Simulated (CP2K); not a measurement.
# LiPd (P-6m2) in CP2K: further runs

The runs below take LiPd through single point, with PBE.

Program: CP2K 2026.2. These are calculated values, not measurements. Logs are shortened: lines on timing, memory, paths and dates and some standing lists are left out, and cuts for length are marked.

### 1 The crystal as given

Symmetry: P-6m2, No. 187, hexagonal system. The conventional cell has a = 2.767 Å, b = 2.767 Å, c = 4.131 Å, α = 90.00°, β = 90.00°, γ = 120.00°. Pd (site symmetry -6m2) has 6 Li at 2.61 Å and 6 Pd at 2.77 Å as nearest neighbours. Li (site symmetry -6m2) has 6 Pd at 2.61 Å and 6 Li at 2.77 Å as nearest neighbours.

### 2 Single point, PBE

Contents of lipd_scf.inp:

```
&GLOBAL
  PROJECT lipd_scf
  RUN_TYPE ENERGY_FORCE
  PRINT_LEVEL LOW
&END GLOBAL
&FORCE_EVAL
  METHOD QS
  STRESS_TENSOR ANALYTICAL
  &DFT
    BASIS_SET_FILE_NAME BASIS_MOLOPT_UZH
    POTENTIAL_FILE_NAME POTENTIAL_UZH
    &MGRID
      CUTOFF 500
      REL_CUTOFF 60
      NGRIDS 5
    &END MGRID
    &QS
      METHOD GPW
      EPS_DEFAULT 1.0E-10
    &END QS
    &KPOINTS
      SCHEME MONKHORST-PACK 11 11 7
      GAMMA_CENTERED T
      SYMMETRY T
      SYMMETRY_BACKEND SPGLIB
    &END KPOINTS
    &SCF
      SCF_GUESS ATOMIC
      EPS_SCF 1.0E-6
      MAX_SCF 100
      ADDED_MOS 13
      CHOLESKY OFF
      EPS_EIGVAL 1.0E-7
      &DIAGONALIZATION ON
        ALGORITHM STANDARD
      &END DIAGONALIZATION
      &MIXING ON
        METHOD BROYDEN_MIXING
        ALPHA 0.4
        BETA 1.5
        NBUFFER 8
      &END MIXING
      &SMEAR ON
        METHOD GAUSSIAN
        SIGMA [eV] 0.02
      &END SMEAR
    &END SCF
    &XC
      &XC_FUNCTIONAL
        &GGA_X_PBE
        &END GGA_X_PBE
        &GGA_C_PBE
        &END GGA_C_PBE
      &END XC_FUNCTIONAL
    &END XC
    &PRINT
      &KPOINTS ON
      &END KPOINTS
      &MULLIKEN ON
      &END MULLIKEN
      &MO ON
        ENERGIES T
        OCCUPATION_NUMBERS T
        &EACH
          QS_SCF 0
        &END EACH
        ADD_LAST NUMERIC
      &END MO
    &END PRINT
  &END DFT
  &SUBSYS
    &CELL
      A 2.7673000000 0.0000000000 0.0000000000
      B -1.3836500000 2.3965520999 0.0000000000
      C 0.0000000000 0.0000000000 4.1306000000
      PERIODIC XYZ
    &END CELL
    &COORD
      Pd  -0.0000000001 1.5977014000 2.0653000000
      Li  0.0000000000 0.0000000000 0.0000000000
    &END COORD
    &KIND Pd
      BASIS_SET TZVP-MOLOPT-PBE-GTH-q18
      POTENTIAL GTH-PBE-q18
    &END KIND
    &KIND Li
      BASIS_SET TZVP-MOLOPT-PBE-GTH-q3
      POTENTIAL GTH-PBE-q3
    &END KIND
    &PRINT
      &ATOMIC_COORDINATES ON
      &END ATOMIC_COORDINATES
      &CELL ON
      &END CELL
    &END PRINT
  &END SUBSYS
  &PRINT
    &FORCES ON
    &END FORCES
    &STRESS_TENSOR ON
    &END STRESS_TENSOR
  &END PRINT
&END FORCE_EVAL
```

Potentials or basis: POTENTIAL_UZH Pd GTH-PBE-q18, Li GTH-PBE-q3; TZVP-MOLOPT-PBE-GTH basis.

Command:

```sh
OMP_NUM_THREADS=1 cp2k.psmp -i lipd_scf.inp -o lipd_scf.out
```

lipd_scf.out:

```text

 CP2K| version string:                                       CP2K version 2026.2
 CP2K| Input file name                                              lipd_scf.inp

 GLOBAL| Force Environment number                                              1
 GLOBAL| Basis set file name                                    BASIS_MOLOPT_UZH
 GLOBAL| Potential file name                                       POTENTIAL_UZH
 GLOBAL| MM Potential file name                                     MM_POTENTIAL
 GLOBAL| Coordinate file name                                      __STD_INPUT__
 GLOBAL| Method name                                                        CP2K
 GLOBAL| Project name                                                   lipd_scf
 GLOBAL| Run type                                                   ENERGY_FORCE
 GLOBAL| FFT library                                                       FFTW3
 GLOBAL| Diagonalization library                                       ScaLAPACK
 GLOBAL| Cholesky decomposition library                                ScaLAPACK
 GLOBAL| DGEMM library                                                      BLAS
 GLOBAL| Direct generalized diagonalization requested                          F
 GLOBAL| Matrix multiplication library                                 ScaLAPACK
 GLOBAL| Global print level                                                  LOW
 GLOBAL| Total number of message passing processes                             1
 GLOBAL| Number of threads for this process                                    1
 GLOBAL| CPU model name                                                  UNKNOWN

 CELL| Volume [angstrom^3]:                                            27.394051
 CELL| Vector a [angstrom]:       2.767     0.000     0.000   |a| =     2.767300
 CELL| Vector b [angstrom]:      -1.384     2.397     0.000   |b| =     2.767300
 CELL| Vector c [angstrom]:       0.000     0.000     4.131   |c| =     4.130600
 CELL| Angle (b,c), alpha [degree]:                                    90.000000
 CELL| Angle (a,c), beta  [degree]:                                    90.000000
 CELL| Angle (a,b), gamma [degree]:                                   120.000000
 CELL| Numerically orthorhombic:                                              NO
 CELL| Periodicity                                                           XYZ

 CELL_REF| Volume [angstrom^3]:                                        27.394051
 CELL_REF| Vector a [angstrom     2.767     0.000     0.000   |a| =     2.767300
 CELL_REF| Vector b [angstrom    -1.384     2.397     0.000   |b| =     2.767300
 CELL_REF| Vector c [angstrom     0.000     0.000     4.131   |c| =     4.130600
 CELL_REF| Angle (b,c), alpha [degree]:                                90.000000
 CELL_REF| Angle (a,c), beta  [degree]:                                90.000000
 CELL_REF| Angle (a,b), gamma [degree]:                               120.000000
 CELL_REF| Numerically orthorhombic:                                          NO
 CELL_REF| Periodicity                                                       XYZ
[... 10 lines left out ...]

  Total number of            - Atomic kinds:                                   2
                             - Atoms:                                          2
                             - Shell sets:                                     2
                             - Shells:                                        16
                             - Primitive Cartesian functions:                 12
                             - Cartesian basis functions:                     48
                             - Spherical basis functions:                     42

  Maximum angular momentum of- Orbital basis functions:                        3
                             - Local part of the GTH pseudopotential:          6
                             - Non-local part of the GTH pseudopotential:      4

 MODULE QUICKSTEP: ATOMIC COORDINATES IN ANGSTROM

   Atom Kind Element         X             Y             Z       Z(eff)     Mass
      1    1 Pd   46     -0.000000      1.597701      2.065300  18.0000 106.4200
      2    2 Li    3      0.000000      0.000000      0.000000   3.0000   6.9410

 SCF PARAMETERS         Density guess:                                    ATOMIC
                        --------------------------------------------------------
                        max_scf:                                             100
                        max_scf_history:                                       0
                        max_diis:                                              4
[... 5 lines left out ...]
                        --------------------------------------------------------
                        level_shift [a.u.]:                             0.000000
                        added MOs                                        13    0
                        --------------------------------------------------------
[... 10 lines left out ...]
                                    Kpoints
 *******************************************************************************
 BRILLOUIN| K-point scheme                                        Monkhorst-Pack
 BRILLOUIN| K-Point grid                                            11   11    7
 BRILLOUIN| Gamma-centered k-point mesh                                     ON
 BRILLOUIN| K-point symmetry accuracy                               0.100000E-05
 BRILLOUIN| K-Point point group symmetrization                                ON
 BRILLOUIN| Symmetry backend                                             SPGLIB
 BRILLOUIN| Symmetry reduction method                                    SPGLIB
 BRILLOUIN| Wavefunction type                                            COMPLEX
 BRILLOUIN| List of Kpoints [2 Pi/Bohr]                                       64
 BRILLOUIN| Number           Weight            X              Y              Z
 BRILLOUIN|     1           0.01417       -0.45455       -0.45455       -0.42857
 BRILLOUIN|     2           0.01417       -0.45455       -0.45455       -0.28571
 BRILLOUIN|     3           0.01417       -0.45455       -0.45455       -0.14286
 BRILLOUIN|     4           0.00708       -0.45455       -0.45455        0.00000
 BRILLOUIN|     5           0.02834       -0.45455       -0.36364       -0.42857
 BRILLOUIN|     6           0.02834       -0.45455       -0.36364       -0.28571
[... 32 lines left out ...]
 BRILLOUIN|    39           0.01417       -0.36364        0.18182       -0.14286
 BRILLOUIN|    40           0.00708       -0.36364        0.18182        0.00000
 [... further k-points ...]
 *******************************************************************************

 Extrapolation method: initial_guess

 Number of electrons:                                                         21
 Number of occupied orbitals:                                                 11
 Number of molecular orbitals:                                                24

 Number of orbital functions:                                                 42
 Number of independent orbital functions:                                     42

 SCF WAVEFUNCTION OPTIMIZATION

  Step     Update method      Time    Convergence         Total energy    Change
  ------------------------------------------------------------------------------
     1 NoMix/Diag. 0.40E+00    5.6     1.53571853      -134.5125199107 -1.35E+02
     2 Broy./Diag. 0.40E+00    4.4     1.64780904      -138.3718138356 -3.86E+00
     3 Broy./Diag. 0.40E+00    4.3     0.12261402      -134.7680358459  3.60E+00
     4 Broy./Diag. 0.40E+00    4.6     0.07828921      -134.2359920658  5.32E-01
     5 Broy./Diag. 0.40E+00    4.3     0.01831628      -134.0366555619  1.99E-01
     6 Broy./Diag. 0.40E+00    4.3     0.00412452      -134.2045085474 -1.68E-01
     7 Broy./Diag. 0.40E+00    4.5     0.00547577      -134.1821464654  2.24E-02
     8 Broy./Diag. 0.40E+00    4.6     0.00297668      -134.1523964482  2.98E-02
     9 Broy./Diag. 0.40E+00    4.6     0.00043348      -134.1661396318 -1.37E-02
    10 Broy./Diag. 0.40E+00    4.4     0.00075147      -134.1628808525  3.26E-03
    11 Broy./Diag. 0.40E+00    4.7     0.00032310      -134.1595849698  3.30E-03
    12 Broy./Diag. 0.40E+00    4.6     0.00006666      -134.1581602090  1.42E-03
    13 Broy./Diag. 0.40E+00    4.5     0.00002663      -134.1584793265 -3.19E-04
    14 Broy./Diag. 0.40E+00    4.6     0.00000232      -134.1585940932 -1.15E-04
    15 Broy./Diag. 0.40E+00    4.4     0.00000100      -134.1585947607 -6.68E-07
    16 Broy./Diag. 0.40E+00    4.4     0.00000059      -134.1585949336 -1.73E-07

  *** SCF run converged in    16 steps ***

  Electronic density on regular grids:        -20.9999999993        0.0000000007
  Core density on regular grids:               20.9999999989       -0.0000000011
  Total charge density on r-space grids:       -0.0000000004
  Total charge density g-space grids:          -0.0000000004

  Overlap energy of the core charge distribution:               0.00000000000000
  Self energy of the core charge distribution:               -227.50892321441310
  Core Hamiltonian energy:                                     53.42751628565662
  Hartree energy:                                              54.40847630737973
  Exchange-correlation energy:                                -14.48564892504073
  Smearing free energy correction:                             -0.00001538725253
  Fermi energy:                                                 0.32034550712289

  Total energy:                                              -134.15859493362470
  Total energy (extrapolated to sigma->0):                   -134.15858723999844

 MO| EIGENVALUES AND OCCUPATION NUMBERS FOR K POINT 1
 MO|
 MO|  Index      Eigenvalue [a.u.]        Eigenvalue [eV]             Occupation
 MO|      1              -2.761958             -75.156711               2.000000
 MO|      2              -1.513645             -41.188363               2.000000
 MO|      3              -1.506111             -40.983356               2.000000
 MO|      4              -1.505646             -40.970721               2.000000
 MO|      5              -1.353810             -36.839052               2.000000
 MO|      6               0.160086               4.356170               2.000000
[... 406 lines left out ...]
 MO|     23               1.551411              42.216048               0.000000
 MO|     24               1.709481              46.517331               0.000000
 MO| Sum:                                                              18.205274
 MO| E(Fermi):            0.320346 a.u.          8.717045 eV

 [... the levels of further k-points ...]

 !-----------------------------------------------------------------------------!
                     Mulliken Population Analysis

 #  Atom  Element  Kind  Atomic population                           Net charge
       1     Pd       1         18.341892                             -0.341892
       2     Li       2          2.658108                              0.341892
 # Total charge                             21.000000                 -0.000000

 !-----------------------------------------------------------------------------!

 ENERGY| Total FORCE_EVAL ( QS ) energy [hartree]           -134.158593932485900

 FORCES| Atomic forces [hartree/bohr]
 FORCES|   Atom     x               y               z               |f|
 FORCES|      1  3.74924291E-09 -1.96733741E-09  1.44183766E-14   4.23405703E-09
 FORCES|      2 -1.46447485E-09  6.48236758E-10  5.64062929E-15   1.60152974E-09
 FORCES| Sum     2.28476806E-09 -1.31910066E-09  2.00590058E-14
 FORCES| Total atomic force                                       2.63821751E-09

 STRESS| Analytical stress tensor [bar]
 STRESS|                        x                   y                   z
 STRESS|      x        3.59631039425E+04  -8.91763987091E-02  -2.81515210577E-08
 STRESS|      y       -8.91763987091E-02   3.59630071530E+04   3.33327270229E-08
 STRESS|      z       -2.81515210577E-08   3.33327270229E-08   2.77934488945E+04
 STRESS| 1/3 Trace                                             3.32398533300E+04
 STRESS| Determinant                                           3.59464171125E+13

 STRESS| Eigenvectors and eigenvalues of the analytical stress tensor [bar]
 STRESS|                        1                   2                   3
 STRESS| Eigenvalues   2.77934488945E+04   3.59629540860E+04   3.59631570095E+04
 STRESS|      x           0.000000000003      0.511382865303      0.859352992125
 STRESS|      y          -0.000000000004      0.859352992125     -0.511382865303
 STRESS|      z           1.000000000000      0.000000000002     -0.000000000005
```

Run time: 84 s. Hardware: 1 thread of Arm Neoverse V2, shared host; peak memory 0.3 GiB.

What came out:

```yaml
Free_energy: -3650.6410 eV
Pressure: 3.3 GPa
Band_gap_on_the_k_mesh: none (metal or under the smearing width)
Mulliken_charges: Pd -0.34; Li +0.34 e
```

Levels at points of the mesh, in eV from the Fermi level:
```tsv
k point	band 8	band 9	band 10	band 11	band 12	band 13	band 14	band 15
(0.00, 0.00, 0.00)	-2.50	-2.50	-0.98	-0.98	1.30	7.94	18.32	18.32
```

Caveat: Mulliken charges move with the basis; the basis of atomic orbitals isn't converged, which shifts pressures, moduli and gaps.

### 3 Single point, PBE

lipd_scf.inp, as its differences from that of step 2:

```diff
@@ -14,3 +14,3 @@
       REL_CUTOFF 60
-      NGRIDS 5
+      NGRIDS 4
     &END MGRID
@@ -44,3 +44,3 @@
         METHOD GAUSSIAN
-        SIGMA [eV] 0.02
+        SIGMA [eV] 0.05
       &END SMEAR
@@ -48,7 +48,3 @@
     &XC
-      &XC_FUNCTIONAL
-        &GGA_X_PBE
-        &END GGA_X_PBE
-        &GGA_C_PBE
-        &END GGA_C_PBE
+      &XC_FUNCTIONAL PBE
       &END XC_FUNCTIONAL
@@ -94,2 +90,4 @@
       &END CELL
+      &SYMMETRY ON
+      &END SYMMETRY
     &END PRINT
```

Potentials or basis: POTENTIAL_UZH Pd GTH-PBE-q18, Li GTH-PBE-q3; TZVP-MOLOPT-PBE-GTH basis.

Command:

```sh
OMP_NUM_THREADS=1 cp2k.psmp -i lipd_scf.inp -o lipd_scf.out
```

Run time: 82 s. Hardware: 1 thread of Arm Neoverse V2, shared host; peak memory 0.3 GiB.

Results (log left out):

```
Free energy            : -3650.6420 eV
Pressure               : 3.4 GPa
Band gap on the k mesh : none (metal or under the smearing width)
Mulliken charges       : Pd -0.34; Li +0.34 e
```

Stress tensor (GPa, compression positive):
```
3.68 0.00 0.00
0.00 3.68 0.00
0.00 0.00 2.70
```

Levels at points of the mesh, in eV from the Fermi level:
| k point | band 8 | band 9 | band 10 | band 11 | band 12 | band 13 | band 14 | band 15 |
| --- | --- | --- | --- | --- | --- | --- | --- | --- |
| (0.00, 0.00, 0.00) | -2.49 | -2.49 | -0.97 | -0.97 | 1.30 | 7.94 | 18.32 | 18.32 |

Caveat: Mulliken charges move with the basis; the basis of atomic orbitals isn't converged, which shifts pressures, moduli and gaps.
